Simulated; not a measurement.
Input and command of a calculation (plane waves; scalar-relativistic PAW potentials unless the input names others):

```yaml
crystal:
  lattice:
    - [3.5983003419, 0.0, 0.0]
    - [-1.7991501709, 3.1162195065, 0.0]
    - [0.0, 0.0, 5.494]
  atoms:
    - { symbol: Sn, position: [0.0, 0.0, 0.0] }
    - { symbol: S, position: [0.6480686348, 0.3197186291, 0.2639] }
    - { symbol: S, position: [0.3519313652, 0.6802813709, 0.7361] }
basis:
  ecutwfc: 420
kpoints:
  mp_grid: { grid: [12, 12, 6] }
hamiltonian:
  xc: pbe
  dispersion: d3bj
scf:
  occupations: { method: gaussian, width: 0.05 }
  max_iter: 2
output:
  forces: true
  eigenvalues: true
  stress: true
```

```bash
dft run input.yaml --threads 2 --pin off --max-ram 5120MiB --backend cpu --events-out ev --progress --plain --runs-dir out
```

Abridged log:
```
Basis set: ecut = 420 eV, 1183 PW (Γ), exchange–correlation on 50×50×80 points (8 copies of the dense FFT grid, shifted against one another)
Bands: 17, of which v1, the nominal top of the filled ones, is band 13 counted from 1 (12 counted from 0)
Symmetry: 2 space group operations
k-points: 436 of 864
SCF iter   1: F=—  HF=-7830.291087 eV  |F-HF|=—  |Δ(HF+E_count)|=         —  Δρ=1.27e-3  dr2=1.35e-3  ethr=1.77e-3  ⟨swp⟩=4.2  Hψ=88503  notcnv=0
SCF iter   2: F=—  HF=-7830.290499 eV  |F-HF|=—  |Δ(HF+E_count)|=   5.88e-4  Δρ=6.45e-4  dr2=1.92e-4  ethr=5.20e-6  ⟨swp⟩=3.0  Hψ=41315  notcnv=0
```

Problem. Find the fault.

Solution. The fault is too few SCF iterations (scf.max_iter: not typed → 2, the first being the value of the sound run). Setting it back cures it. The log, from which this was withheld above, says: «Error: did not converge after 2 iterations: dr2 = 1.92e-4 (threshold 1.00e-7), under the density mixer `msr1`, which `scf.mixing.algorithm: auto` chose by the deck's other keys (type `scf.mixing.algorithm: msr1` to keep it); raise `scf.max_iter`, which need not help a stalled SCF, or adjust the mixing (`scf.mixing`) or, under a smearing, its width (`scf.occupations.width` …» The run stopped without converging. A reference run from the same start on usual settings converged with pressure 6.41 GPa, largest force 0.642 eV/Å, gap on the mesh 1.02 eV.

The run took 3.8 s on 2 threads of Intel(R) Xeon(R) 6975P-C (Granite Rapids), on a shared host, peak memory 0.61 GiB.